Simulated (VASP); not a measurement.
# Excitons by G0W0 and the Bethe-Salpeter equation: compounds in the zincblende structure

PBE, G0W0 and BSE, VASP 6.6.1. GW step before the BSE: G0W0. Cutoff, mesh and other numerical settings are chosen for each system.

| System | k mesh | First bright excitation (eV) | Direct quasiparticle gap on the mesh (eV) | Direct Kohn-Sham gap on the mesh (eV) |
|---|---|---|---|---|
| AlN | 8 × 8 × 8 | 5.32 | 5.77 | 4.18 |
| GaN | 8 × 8 × 8 | 2.55 | 2.86 | 1.71 |
| SiC | 8 × 8 × 8 | 5.30 | 5.59 | 4.54 |
| BP | 8 × 8 × 8 | 4.10 | 4.30 | 3.40 |
| AlP | 8 × 8 × 8 | ? | ? | ? |
| GaP | 4 × 4 × 4 | 2.60 | 2.77 | 1.82 |
| InP | 6 × 6 × 6 | 1.17 | 1.26 | 0.70 |

What does the same calculation give for AlP?

## Answer

First bright excitation (eV): 4.08; Direct quasiparticle gap on the mesh (eV): 4.28; Direct Kohn-Sham gap on the mesh (eV): 3.34.

Limits: Bands, mesh and cutoff of the G0W0 step are small, so absolute energies aren't converged; on so coarse a mesh the pull between electron and hole comes out too strong, so excitations lie too far below the gap; the meshes are coarse for spectra: peaks stand apart that denser ones merge, and ε at zero frequency can come out too high, most of all with small gaps; noted for AlN, SiC, BP, AlP: the pairs hold 4 valence and 8 conduction bands, and what lies beyond is missing from ε; noted for GaN, InP: the pairs hold 6 valence and 8 conduction bands, and what lies beyond is missing from ε; noted for GaP: the pairs hold 4 valence and 4 conduction bands, and what lies beyond is missing from ε; spin-orbit coupling is left out, which matters most with heavy elements; with meshes this small the screening of crystals with small gaps comes out far too strong, so their corrections aren't converged.

## Input for BP

INCAR.step1:
```
PREC = Accurate
ENCUT = 320
ISMEAR = 0
SIGMA = 0.02
EDIFF = 1E-8
LASPH = T
KPAR = 4
LWAVE = T
LCHARG = F
```

INCAR.step2:
```
PREC = Accurate
ENCUT = 320
ISMEAR = 0
SIGMA = 0.02
EDIFF = 1E-7
LASPH = T
KPAR = 4
LWAVE = T
LCHARG = F
ALGO = Exact
NELM = 1
LOPTICS = T
ISTART = 1
NBANDS = 104
NEDOS = 2000
```

INCAR.step3:
```
PREC = Accurate
ENCUT = 320
ISMEAR = 0
SIGMA = 0.02
LASPH = T
KPAR = 4
LWAVE = T
LCHARG = F
ALGO = EVGW0
NELMGW = 1
ISTART = 1
NBANDS = 104
ENCUTGW = 160
NOMEGA = 128
OMEGAMAX = 20
NBANDSGW = 20
PRECFOCK = Fast
```

INCAR.step4:
```
PREC = Accurate
ENCUT = 320
ISMEAR = 0
SIGMA = 0.02
LASPH = T
KPAR = 4
LWAVE = F
LCHARG = F
ALGO = BSE
NBANDS = 104
NBANDSO = 4
NBANDSV = 8
IBSE = 2
NBSEEIG = 4
ENCUTGW = 160
PRECFOCK = Normal
ANTIRES = 0
OMEGAMAX = 25
CSHIFT = 0.15
NOMEGA = 1000
ISTART = 1
```

KPOINTS:
```
Automatic mesh
0
Gamma
  8 8 8
  0 0 0
```

POSCAR:
```
BP
1.0
    0.0000000000      2.2690000000      2.2690000000
    2.2690000000      0.0000000000      2.2690000000
    2.2690000000      2.2690000000      0.0000000000
P B
1 1
Direct
    0.7500000000      0.7500000000      0.7500000000
    0.0000000000      0.0000000000      0.0000000000
```

Commands (each step's output is kept before the next begins):
```
cat potpaw_PBE.64/P_GW/POTCAR potpaw_PBE.64/B_GW/POTCAR > POTCAR
cp INCAR.step1 INCAR
mpirun -np 4 vasp_std > vasp.out
cp INCAR.step2 INCAR
mpirun -np 4 vasp_std > vasp.out
cp INCAR.step3 INCAR
mpirun -np 4 vasp_std > vasp.out
cp INCAR.step4 INCAR
mpirun -np 4 vasp_std > vasp.out
```

Run times: 7 timed runs behind this (inputs of 2 atoms) needed 62 s to 38 min of wall time each (median 13 min), on 4 MPI ranks of various AMD EPYC and Intel Xeon processors. The hosts were shared, so the times are rough.
